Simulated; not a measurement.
**MnO2: the effect of functional**

The system is MnO2.

```xyz
3
Lattice="2.8755 0.0000 0.0000 -1.4377 2.4903 0.0000 0.0000 0.0000 4.6318" Properties=species:S:1:pos:R:3 pbc="T T T"
Mn    0.0000    0.0000    2.3159
O     0.0000    1.6602    3.2714
O     1.4377    0.8301    1.3604
```

Measurements of this composition are mostly on another form, of space group No. 136.

The cell isn't the ideal one: volume scaled by 1.02.

Alike in all runs:

- Program: an electronic-structure code
- Task: single point
- Potentials or basis: all-electron LAPW, scalar-relativistic
- Basis error allowed: 0.002 eV/atom
- k mesh: 11 × 11 × 6
- Occupations: fermi-dirac, width 0.05 eV
- Spin: collinear spin, ferromagnetic start
- Starting moments: [4.0, 0.0, 0.0] μB

Task: One run gave: gap on the mesh 2.02 eV; pressure -4.8 GPa; largest force 0.37 eV/Å. Which functional did it use?
A. LDA
B. r2SCAN
C. PBEsol

Result: B.

```csv
functional,cutoff,gap on the mesh (eV),pressure (GPa),largest force (eV/Å)
LDA,411 eV (chosen from the basis error),0.52,-12.1,0.80
PBEsol,412 eV (chosen from the basis error),0.82,-5.8,0.43
r2SCAN,412 eV (chosen from the basis error),2.02,-4.8,0.37
```

Caveats: an odd mesh through Γ misses points on the zone boundary, where band edges often lie; a cell with one magnetic atom can't hold antiferromagnetic order, which such compounds often take.

Wall time of the runs with 3 atoms in the input: PBEsol single point, 40 s; LDA single point, 40 s; r2SCAN single point, 70 s. They ran on 4 threads of Intel Xeon at 2.5 GHz (Skylake/Cascade Lake). Launch command: `dft run input.yaml --threads 4 --pin off --max-ram 12288MiB --backend cpu --events-out ev --progress --plain --runs-dir out`. Each time covers all that its run computed. The hosts were shared, and the program was a development build.
